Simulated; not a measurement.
# KFeN (P1): convergence with smearing width

Aim: find how far smearing width must go before the results for KFeN settle, at PBE. This setting moves, with any that are tied to it; all else stays.

Everything below comes from runs of the program. Logs are shortened: lines on timing, memory, paths and dates and some standing lists are left out, and cuts for length are marked.

## (1) The cell of the first run

The typed cell holds 3 atoms: a = 5.790 Å, b = 5.790 Å, c = 5.790 Å, α = 30.86°, β = 30.86°, γ = 30.86°.

The cell comes from a database or a generator and needn't be the stable form of this composition.

The cell isn't the ideal one: atoms moved at random, drawn with an rms of 0.05 Å.

## (2) With smearing width 0.3 eV

File input.yaml:

```yaml
crystal:
  lattice:
    - [1.5408392697, 0.8896039671, 5.5102646925]
    - [-1.5408392697, 0.8896039671, 5.5102646925]
    - [0.0, -1.7792079342, 5.5102646925]
  atoms:
    - { symbol: Fe, position: [0.551764, 0.538483, 0.525411], spin: 3.0 }
    - { symbol: K, position: [0.036422, 0.017192, 0.029761] }
    - { symbol: "N", position: [0.231678, 0.227752, 0.223954] }
hamiltonian:
  xc: pbe
  pseudopotentials: { kind: paw }
magnetization:
  spin_polarized: true
kpoints:
  mp_grid: { grid: [7, 7, 7] }
scf:
  occupations: { method: gaussian, width: 0.3 }
output:
  forces: true
  stress: true
  eigenvalues: true
```

Potentials or basis: built-in PAW.

Command:

```
dft run input.yaml --threads 2 --pin off --max-ram 5632MiB --backend cpu --events-out ev --progress --plain --runs-dir out
```

Output:

```text
Warning: RAYON_NUM_THREADS=2 ignored (pool sized by the plan → 2); use --threads N
basis.fft_grid_basis auto: the FFT boxes are laid along the combinations [[1, 0, -1], [0, 1, -1], [0, 0, 1]] of the cell's own vectors, 3.082, 3.082 and 5.790 Å long. The dense box has 24×24×40 points. Along the cell's own vectors, as sized, it would have 40×40×40, 2.78 times as many. basis.fft_grid_basis: typed keeps the cell's own vectors: state it where this run's energies or levels are differenced outside the engine with another run's, or held beside a run that keeps those vectors.
Engine: dft, x86_64-unknown-linux-gnu
Pseudopotentials: kind: paw
Pseudopotential: Fe, paw, valence charge 16, recommended cutoff 420 eV (normal), Fe.paw
Pseudopotential: K, paw, valence charge 9, recommended cutoff 420 eV (normal), K.paw
Pseudopotential: N, paw, valence charge 5, recommended cutoff 420 eV (normal), N.paw
Functional definition: PBE
  parameter kappa = 0.804
  parameter beta = 0.06672455060314922
  exchange = pbe_x(kappa = kappa, mu = beta*pi^2/3)
  correlation = pbe_c(beta = beta)
Crystal: 3 atoms, lattice volume = 45.319 Å³
Basis set: ecut = 420 eV, 877 PW (Γ), FFT grids on a1−a3, a2−a3, a3, exchange–correlation on 48×48×80 points (8 copies of the dense FFT grid, shifted against one another)
Bands: 21, of which v1, the nominal top of the filled ones, is band 15 counted from 1 (14 counted from 0)
Symmetry: 1 space group operations
Space group: P1 (ITA 1), of the structure as read, at distance tolerance 3.6e-5 Å
Magnetic group: BNS 1.1 (UNI 1), of the structure as read, at distance tolerance 3.6e-5 Å
k-points: 172 of 343 (time reversal used)
Non-local potential: Fe, projectors of the file, l = 0: 3, l = 1: 2, l = 2: 3, l = 3: 1
Non-local potential: K, projectors of the file, l = 0: 3, l = 1: 2, l = 2: 2
Non-local potential: N, projectors of the file, l = 0: 2, l = 1: 2, l = 2: 1
PAW form: soft (Blöchl's): semilocal exchange-correlation on the pseudo side does not see the compensation charge
PAW one-centre angular grid: Fe, 590 points (default); XC on 64 Gauss nodes
PAW one-centre angular grid: K, 110 points (default); XC on 64 Gauss nodes
PAW one-centre angular grid: N, 110 points (default); XC on 64 Gauss nodes
Initial density: superposition of atomic densities (chi_scale 0.1, normalization cell, long waves kept (reshape's long-wave potential 0.11 eV rms))
Starting moments: Σ|m| = 3 μB on 1 of 3 sites
Initial wavefunctions: pseudopotential atomic-orbital guess
Functional: x = pbe(κ = 0.804, μ = 0.2195149727645171), c = pbe(β = 0.06672455060314922)
SCF iter   1: F=—  HF=-6403.417867 eV  |F-HF|=—  |Δ(HF+E_count)|=         —  Δρ=1.36e-1 (↑1.36e-1 ↓3.64e-2)  dr2=1.18e1  dr2_m=2.42e0  M=1.400 μB ∫|m|=1.713 μB  β_m=0.30  ethr=3.10e-3  ⟨swp⟩=5.9  Hψ=34949  notcnv=0
Mixer restart at iter 1: flushing history
preconditioner: auto → Kerker (q_TF=auto, 2.547 Å⁻¹)  [metal: Δε(μ)=0.002 eV  Ē_g=11.291 eV  σ=0.300 eV  W_gap=0.00  n_scr=16 (ndim 8)  ℏωp=24.7 eV  f_vac=0.000  D(μ)=3.66/eV (n_scr^D=36)]
spin=Collinear: Kerker preconditioning applied to the charge; magnetization (m = ρ↑ − ρ↓) channel mixes plain (no charge-response kernel on spin).
SCF iter   2: F=—  HF=-6401.104142 eV  |F-HF|=—  |Δ(HF+E_count)|=    2.31e0  Δρ=7.03e-2 (↑7.03e-2 ↓6.13e-2)  dr2=1.93e0  dr2_m=1.61e0  M=1.189 μB ∫|m|=1.518 μB  β_m=0.44  ethr=3.10e-3  ⟨swp⟩=2.0  Hψ=16745  notcnv=0  defer=96
SCF iter   3: F=—  HF=-6401.607218 eV  |F-HF|=—  |Δ(HF+E_count)|=   5.03e-1  Δρ=8.21e-2 (↑8.21e-2 ↓7.65e-2)  dr2=3.92e-1  dr2_m=2.55e0  M=0.316 μB ∫|m|=0.598 μB  β_m=0.72  ethr=3.10e-3  ⟨swp⟩=2.2  Hψ=13448  notcnv=0  defer=107
SCF iter   4: F=—  HF=-6401.839820 eV  |F-HF|=—  |Δ(HF+E_count)|=   2.33e-1  Δρ=5.27e-2 (↑5.27e-2 ↓4.60e-2)  dr2=1.15e-1  dr2_m=9.85e-1  M=0.107 μB ∫|m|=0.310 μB  β_m=0.86  ethr=1.31e-3  ⟨swp⟩=2.3  Hψ=11658  notcnv=0  defer=109
SCF iter   5: F=—  HF=-6401.849085 eV  |F-HF|=—  |Δ(HF+E_count)|=   9.26e-3  Δρ=1.92e-2 (↑1.28e-2 ↓1.92e-2)  dr2=3.55e-2  dr2_m=1.04e-1  M=0.036 μB ∫|m|=0.117 μB  β_m=0.91  ethr=3.84e-4  ⟨swp⟩=2.0  Hψ=12720  notcnv=0  defer=106
SCF iter   6: F=—  HF=-6401.840408 eV  |F-HF|=—  |Δ(HF+E_count)|=   8.68e-3  Δρ=6.87e-3 (↑6.87e-3 ↓2.37e-3)  dr2=2.58e-2  dr2_m=2.51e-3  M=0.006 μB ∫|m|=0.024 μB  β_m=0.95  ethr=1.18e-4  ⟨swp⟩=2.1  Hψ=12393  notcnv=0  defer=139
SCF iter   7: F=—  HF=-6401.841972 eV  |F-HF|=—  |Δ(HF+E_count)|=   1.56e-3  Δρ=6.09e-3 (↑4.65e-3 ↓6.09e-3)  dr2=2.85e-3  dr2_m=1.16e-2  M=0.011 μB ∫|m|=0.037 μB  β_m=0.88  ethr=8.59e-5  ⟨swp⟩=2.1  Hψ=11415  notcnv=0  defer=103
SCF iter   8: F=—  HF=-6401.840901 eV  |F-HF|=—  |Δ(HF+E_count)|=   1.07e-3  Δρ=1.50e-3 (↑1.50e-3 ↓4.12e-4)  dr2=8.40e-4  dr2_m=3.08e-4  M=0.002 μB ∫|m|=0.009 μB  β_m=0.90  ethr=9.49e-6  ⟨swp⟩=2.2  Hψ=11007  notcnv=0  defer=93
SCF iter   9: F=—  HF=-6401.840974 eV  |F-HF|=—  |Δ(HF+E_count)|=   7.33e-5  Δρ=3.35e-4 (↑3.35e-4 ↓1.69e-4)  dr2=7.56e-5  dr2_m=2.16e-5  M=0.001 μB ∫|m|=0.003 μB  β_m=0.95  ethr=2.80e-6  ⟨swp⟩=1.9  Hψ=9102  notcnv=0  defer=93
SCF iter  10: F=—  HF=-6401.841003 eV  |F-HF|=—  |Δ(HF+E_count)|=   2.91e-5  Δρ=1.83e-4 (↑3.91e-5 ↓1.83e-4)  dr2=2.13e-5  dr2_m=4.19e-6  M=-0.000 μB ∫|m|=0.000 μB  β_m=0.97  ethr=2.52e-7  ⟨swp⟩=1.5  Hψ=8012  notcnv=0  defer=93
SCF iter  11: F=—  HF=-6401.841002 eV  |F-HF|=—  |Δ(HF+E_count)|=   1.45e-6  Δρ=5.11e-5 (↑1.76e-5 ↓5.11e-5)  dr2=2.84e-6  dr2_m=2.67e-7  M=-0.000 μB ∫|m|=0.000 μB  β_m=0.99  ethr=7.10e-8  ⟨swp⟩=1.5  Hψ=7628  notcnv=0  defer=93
SCF iter  12: F=—  HF=-6401.841001 eV  |F-HF|=—  |Δ(HF+E_count)|=   5.27e-7  Δρ=1.19e-5 (↑1.19e-5 ↓7.63e-6)  dr2=1.71e-7  dr2_m=4.28e-9  M=-0.000 μB ∫|m|=0.000 μB  β_m=0.99  ethr=9.48e-9  ⟨swp⟩=2.3  Hψ=9342  notcnv=0  defer=93
SCF iter  13: F=—  HF=-6401.841001 eV  |F-HF|=—  |Δ(HF+E_count)|=   8.13e-9  Δρ=2.41e-6 (↑2.30e-6 ↓2.41e-6)  dr2=1.28e-8  dr2_m=1.11e-10  M=-0.000 μB ∫|m|=0.000 μB  β_m=1.00  ethr=5.70e-10  ⟨swp⟩=2.6  Hψ=10287  notcnv=0  defer=93
SCF iter  14: F=-6401.841001 eV  HF=-6401.841001 eV  |F-HF|=5.55e-8  |Δ(HF+E_count)|=   1.09e-8  Δρ=5.91e-6 (↑5.68e-6 ↓5.91e-6)  dr2=5.75e-8  dr2_m=8.34e-12  M=-0.000 μB ∫|m|=0.000 μB  ethr=4.28e-11  ⟨swp⟩=3.8  Hψ=25584  notcnv=0
SCF 1 converged in 14 iterations: F = -6401.841001 eV  dr2 = 5.75e-8
WARN: the starting moments were not kept: the SCF closed with an absolute magnetisation of 4.6e-6 μB, where they sum to 3 μB in size (1 site). That is at most 0.1 of that sum. Measured as dr2_m measures the in/out step, that magnetisation stands 1.7e-11 eV from none, at or under the dr2_threshold of 1.0e-7 eV: it is no larger than a step whose dr2_m would equal this threshold. The system may hold no moment; this SCF shows only that its start led to no more than that. To try another start: raise the starting moments (crystal.atoms[].spin, magnetization.per_species, magnetization.initial_magnetization, or on a non-collinear deck that types none of these the spinor_matrix: blocks that start its atoms; where the total moment is fixed, keep their sum and leave initial_magnetization as it is; typed ones take the place of any that the run laid by itself, positive ones on a crystal's lanthanoids without a Hubbard term where scf.initial_density.shell_occupations: [] is typed) or, if the notice of its spin-set hold's release reads "site moments contracting" or "site moments show no strong build", lengthen the hold (scf.mixing.spin_hold: { on: { confirm: 4 } }). Each may lead to a state that holds a moment. A second SCF, from the converged charge density, with the starting moments and any scf.initial_density.shell_occupations laid on it anew, would have followed, and was not run: the deck does not ask for one (magnetization.retry_lost_moments is false, the default). To let it run, set magnetization.retry_lost_moments: true and run the deck again, where that key's refused combinations let it; where memory then withholds it, that run's warning says so.
SCF converged after 14 iterations
Magnetization: -0.0000 μB (15.0000 up, 15.0000 down)
Absolute magnetization: 0.0000 μB (∫|ρ↑−ρ↓|, with the PAW one-centre terms)
Spin contamination: 0.0000 ħ² per cell (⟨S²⟩ above its minimum at these occupations)
Per-site moments (μB) at R_I (Å): [(-2.487629510329471e-6, 0.7398700804337909), (1.501988329445612e-7, 1.1611698686605225), (3.0286096870400235e-7, 0.7398700804337909)]
Free energy (F): -6401.841001 eV
Harris-Foulkes:  -6401.841001 eV  (|F-HF|=5.55e-8)
Internal energy: -6401.813155 eV  (E = F + TS)
E sigma→0 (E₀):  -6401.827078 eV
Entropy (-TS):   -0.027846 eV (-9.282 meV/atom)
Fermi energy:    10.921547 eV
--- Per-component energies (eV) ---
  E_band       = -389.573633
  E_kinetic    = 738.570043
  E_local      = -4049.593687  (includes V_loc(G=0)·N_el)
  E_nonlocal   = 274.484775
  E_hartree    = 1692.391478
  E_xc         = -313.672752
  E_vxc        = -393.858372  (∫ρ·V_xc dr)
  E_paw        = -2273.367306  (= ΣΔE_a)
  E_vpaw       = -343.976231  (= ΣTr[D̂ρ^β])
  E_aug_tail   = 0.000765  (compensation charges beyond the density's cutoff)
  E_ewald      = -2470.626472
  E_smearing   = -0.027846  (= −TS)
  E_closure    = 0.000000  (closes the sum)
  Σ components = -6401.841001   (vs F -6401.841001, Δ=0.00e0)
--- Forces (eV/Å), atoms counted from 1 ---
  atom   1  Fe    -0.24150116    -0.40923105    -0.43349114
  atom   2  K     -0.01823795     0.03233033     0.20401015
  atom   3  N      0.25974221     0.37690546     0.22948867
  max |Σ_I F_I| component: 7.68e-6 eV/Å
--- Stress (GPa, compression-positive) ---
        1.646409       0.508309       0.205787
        0.508309       0.016059       0.619008
        0.205787       0.619008       0.931913
  P = ⅓ Tr σ = 0.8648 GPa (8.648 kbar)
--- Band table (eV; the first three rows and the last of 344) ---
  k-point 0 ↑: bands = ["-76.1518", "-42.5122", "-42.4310", "-41.7484", "-21.3680", "-5.3620", "-4.2487", "-3.9464", "-3.9459", "5.3021", "5.3338", "6.3358", "8.7793", "10.1249", "10.1968", "12.1805", "14.3891", "14.5587", "14.6103", "16.5572", "16.5641"]
  k-point 1 ↑: bands = ["-76.1510", "-42.5153", "-42.4403", "-41.7474", "-21.3000", "-5.2172", "-4.3808", "-4.0872", "-4.0250", "5.1326", "5.5027", "6.3853", "9.0271", "10.0916", "10.3542", "12.5550", "13.7252", "14.1019", "14.7236", "15.8012", "17.1348"]
  k-point 2 ↑: bands = ["-76.1492", "-42.5227", "-42.4607", "-41.7451", "-21.1423", "-5.2607", "-4.7083", "-4.1973", "-3.9225", "4.8577", "6.0010", "6.4959", "9.4971", "10.0402", "10.4782", "12.2205", "12.7761", "13.0594", "14.4423", "16.2450", "16.6428"]
  k-point 171 ↓: bands = ["-76.1477", "-42.5613", "-42.4458", "-41.7432", "-21.0105", "-5.7890", "-4.4492", "-4.3299", "-3.7180", "4.8461", "6.5620", "6.6700", "9.7235", "9.9886", "10.0915", "11.3961", "11.9348", "12.2646", "14.0747", "16.5437", "17.7897"]
```

Run time: 12 s. Hardware: 2 threads of Intel Xeon 6975P-C (Granite Rapids), shared host; peak memory 0.63 GiB.

Results:

| Property | Result |
| --- | --- |
| Free energy | -6401.8410 eV |
| Pressure | 0.9 GPa |
| Largest force | 0.643 eV/Å |
| Net moment | 0.00 μB per cell |
| Absolute moment | 0.00 μB per cell |

## (3) With smearing width 0.2 eV

input.yaml: that of step 2 with these lines changed.

```diff
@@ -17,3 +17,3 @@
 scf:
-  occupations: { method: gaussian, width: 0.3 }
+  occupations: { method: gaussian, width: 0.2 }
 output:
```

Potentials or basis: built-in PAW.

Command:

```
dft run input.yaml --threads 2 --pin off --max-ram 5632MiB --backend cpu --events-out ev --progress --plain --runs-dir out
```

Wall time 13 s (2 threads of Intel Xeon 6975P-C (Granite Rapids), shared host); peak memory 0.63 GiB.

What came out:

| Item | Value |
| --- | --- |
| Free energy | -6401.8355 eV |
| Pressure | 0.8 GPa |
| Largest force | 0.654 eV/Å |
| Band gap on the k mesh | 0.50 eV, indirect (least direct gap 1.00 eV) |
| Net moment | 0.00 μB per cell |
| Absolute moment | 0.00 μB per cell |

## (4) With smearing width 0.15 eV

input.yaml: that of step 3 with these lines changed.

```diff
@@ -17,3 +17,3 @@
 scf:
-  occupations: { method: gaussian, width: 0.2 }
+  occupations: { method: gaussian, width: 0.15 }
 output:
```

Command:

```
dft run input.yaml --threads 2 --pin off --max-ram 5632MiB --backend cpu --events-out ev --progress --plain --runs-dir out
```

It took 12 s on 2 threads of Intel Xeon 6975P-C (Granite Rapids), shared host; peak memory 0.6 GiB.

What came out:

| Property | Result |
| --- | --- |
| Free energy | -6401.8348 eV |
| Pressure | 0.7 GPa |
| Largest force | 0.657 eV/Å |
| Band gap on the k mesh | 0.49 eV, indirect (least direct gap 1.00 eV) |
| Net moment | 0.00 μB per cell |
| Absolute moment | 0.00 μB per cell |

## (5) With smearing width 0.1 eV

input.yaml: that of step 4 with these lines changed.

```diff
@@ -17,3 +17,3 @@
 scf:
-  occupations: { method: gaussian, width: 0.15 }
+  occupations: { method: gaussian, width: 0.1 }
 output:
```

Command:

```
dft run input.yaml --threads 2 --pin off --max-ram 5632MiB --backend cpu --events-out ev --progress --plain --runs-dir out
```

Run time: 12 s. Hardware: 2 threads of Intel Xeon 6975P-C (Granite Rapids), shared host; peak memory 0.64 GiB.

What came out:

- Free energy: -6401.8348 eV
- Pressure: 0.7 GPa
- Largest force: 0.658 eV/Å
- Band gap on the k mesh: 0.49 eV, indirect (least direct gap 1.00 eV)
- Net moment: 0.00 μB per cell
- Absolute moment: 0.00 μB per cell

## (6) With smearing width 0.05 eV

input.yaml: that of step 5 with these lines changed.

```diff
@@ -17,3 +17,3 @@
 scf:
-  occupations: { method: gaussian, width: 0.1 }
+  occupations: { method: gaussian, width: 0.05 }
 output:
```

Potentials or basis: built-in PAW.

Command:

```
dft run input.yaml --threads 2 --pin off --max-ram 5632MiB --backend cpu --events-out ev --progress --plain --runs-dir out
```

Wall time 12 s (2 threads of Intel Xeon 6975P-C (Granite Rapids), shared host); peak memory 0.63 GiB.

The run converged. Its results:

| Quantity | Value |
| --- | --- |
| Free energy | -6401.8348 eV |
| Pressure | 0.7 GPa |
| Largest force | 0.658 eV/Å |
| Band gap on the k mesh | 0.49 eV, indirect (least direct gap 1.00 eV) |
| Net moment | 0.00 μB per cell |
| Absolute moment | 0.00 μB per cell |

## (7) With smearing width 0.025 eV

input.yaml: that of step 6 with these lines changed.

```diff
@@ -17,3 +17,3 @@
 scf:
-  occupations: { method: gaussian, width: 0.05 }
+  occupations: { method: gaussian, width: 0.025 }
 output:
```

Command:

```
dft run input.yaml --threads 2 --pin off --max-ram 5632MiB --backend cpu --events-out ev --progress --plain --runs-dir out
```

It took 14 s on 2 threads of Intel Xeon 6975P-C (Granite Rapids), shared host; peak memory 0.61 GiB.

It converged, with:

```yaml
Free_energy: -6401.8348 eV
Pressure: 0.7 GPa
Largest_force: 0.658 eV/Å
Band_gap_on_the_k_mesh: 0.49 eV, indirect (least direct gap 1.00 eV)
Net_moment: 0.00 μB per cell
Absolute_moment: 0.00 μB per cell
```

## (8) With smearing width 0.01 eV

input.yaml: that of step 7 with these lines changed.

```diff
@@ -17,3 +17,3 @@
 scf:
-  occupations: { method: gaussian, width: 0.025 }
+  occupations: { method: gaussian, width: 0.01 }
 output:
```

Command:

```
dft run input.yaml --threads 2 --pin off --max-ram 5632MiB --backend cpu --events-out ev --progress --plain --runs-dir out
```

It took 14 s on 2 threads of Intel Xeon 6975P-C (Granite Rapids), shared host; peak memory 0.63 GiB.

It converged, with:

```
Free energy            : -6401.8348 eV
Pressure               : 0.7 GPa
Largest force          : 0.658 eV/Å
Band gap on the k mesh : 0.49 eV, indirect (least direct gap 1.00 eV)
Net moment             : 0.00 μB per cell
Absolute moment        : 0.00 μB per cell
```

## (9) With smearing width 0.005 eV

input.yaml: that of step 8 with these lines changed.

```diff
@@ -17,3 +17,3 @@
 scf:
-  occupations: { method: gaussian, width: 0.01 }
+  occupations: { method: gaussian, width: 0.005 }
 output:
```

Potentials or basis: built-in PAW.

Command:

```
dft run input.yaml --threads 2 --pin off --max-ram 5632MiB --backend cpu --events-out ev --progress --plain --runs-dir out
```

Run time: 13 s. Hardware: 2 threads of Intel Xeon 6975P-C (Granite Rapids), shared host; peak memory 0.64 GiB.

Results (log left out):

| Quantity | Value |
| --- | --- |
| Free energy | -6401.8348 eV |
| Pressure | 0.7 GPa |
| Largest force | 0.658 eV/Å |
| Band gap on the k mesh | 0.49 eV, indirect (least direct gap 1.00 eV) |
| Net moment | 0.00 μB per cell |
| Absolute moment | 0.00 μB per cell |

## (10) Result

```tsv
smearing width	energy less the tightest run, at zero smearing (meV/atom)	pressure (GPa)	largest force (eV/Å)	SCF cycles	CPU time (s)	peak memory (GiB)
0.3 eV	2.56	0.86	0.643	14	22	0.63
0.2 eV	0.54	0.76	0.654	15	24	0.63
0.15 eV	0.10	0.74	0.657	15	24	0.6
0.1 eV	0.00	0.74	0.658	14	23	0.64
0.05 eV	0.00	0.74	0.658	14	24	0.63
0.025 eV	0.00	0.74	0.658	15	26	0.61
0.01 eV	0.00	0.74	0.658	14	27	0.63
0.005 eV	0.00	0.74	0.658	14	25	0.64
```

Against the tightest run, the energy stays within 1 meV/atom from 0.2 eV on; the pressure stays within 0.1 GPa from 0.2 eV on; the largest force stays within 0.005 eV/Å from 0.2 eV on. The tightest run that finished is the yardstick and may itself not be fully converged.

Caveats: the starting moments collapsed, and a magnetic state may lie lower; odd divisions of the mesh miss points on the zone boundary, where band edges often lie, so the gap on the mesh can be too wide; the starting moments weren't kept.
